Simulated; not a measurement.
The system is Al2Cu.

```
Cu Al
1.0
    -2.03034    2.03034    2.85109
     2.03034   -2.03034    2.85109
     2.03034    2.03034   -2.85109
Cu Al
1 2
Direct
  0.50000 0.50000 0.00000
  0.25000 0.75000 0.50000
  0.75000 0.25000 0.50000
```

The cell comes from a database or a generator and needn't be the stable form of this composition.

Base run:

| Quantity | Value |
| --- | --- |
| Program | unnamed code |
| Functional | r2SCAN |
| Potentials or basis | all-electron LAPW, scalar-relativistic |
| Cutoff | 239 eV |
| Density cutoff | 956 eV |
| Basis error allowed | 0.002 eV/atom |
| k mesh | 9 × 9 × 9 |
| Occupations | fermi-dirac, width 0.05 eV |
| Spin | no spin polarisation |

Its results: pressure 0.4 GPa.

Problem. After a change of settings the same cell gave: pressure -3.2 GPa. Which change was it?
A. functional from r2SCAN to PBEsol; basis error allowed from 0.002 eV/atom to 0.001 eV/atom
B. functional from r2SCAN to LDA
C. functional from r2SCAN to PBEsol

Solution. B.

Not every run made on this cell is shown here.

Wall-clock times with 3 atoms in the input: LDA band structure, 12 s; PBEsol band structure, 13 s; PBEsol single point, 14 s; r2SCAN band structure, 15 s. They ran on 2 threads of Arm Neoverse V2. This isn't a like-for-like benchmark. The hosts were shared, and the program was a development build.
